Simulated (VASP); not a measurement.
A run of VASP 6.6.1 is set up as follows.

The input INCAR:

```
SYSTEM = V3Ge
ALGO = Normal ; EDIFF = 1E-7
ENCUT = 520 ; GGA = PS
ISIF = 2 ; ISMEAR = 0
ISPIN = 2 ; LASPH = .TRUE.
LCHARG = .TRUE. ; LELF = .TRUE.
LMAXMIX = 4 ; LORBIT = 11
LREAL = .FALSE. ; LVHAR = .TRUE.
LWAVE = .FALSE. ; MAGMOM = 2 2 2 0
NBANDS = 38 ; NELM = 150
PREC = Accurate ; SIGMA = 0.1
```

File KPOINTS:

```
k-points
0
G
  6 6 6
  0 0 0
```

The input POSCAR:

```
V3Ge
1.0
    0.0000000000      3.0441421618      3.0441421618
    3.0441421618      0.0000000000      3.0441421618
    3.0441421618      3.0441421618      0.0000000000
V Ge
3 1
Direct
    0.5000000000      0.5000000000      0.5000000000
    0.2500000000      0.2500000000      0.2500000000
    0.7500000000      0.7500000000      0.7500000000
    0.0000000000      0.0000000000      0.0000000000
```

Potentials or basis: VASP PAW PBE potentials, release 64 (V_sv, Ge_d).

Launch:

```console
$ cat potpaw_PBE.64/V_sv/POTCAR potpaw_PBE.64/Ge_d/POTCAR > POTCAR
$ mpirun -np 1 vasp_std > vasp.out
```

Task: What does it give for the net moment?

Result: 1.05 μB per cell.

Task: What does it give for the site moments?

Result: V -0.20, +0.56; Ge -0.00 μB.

Timing: the PBEsol single point behind this (4 atoms in its input) took 54 s of wall time on one MPI rank of AMD EPYC 9R45 (Zen 5). The host was shared, so the time is rough.
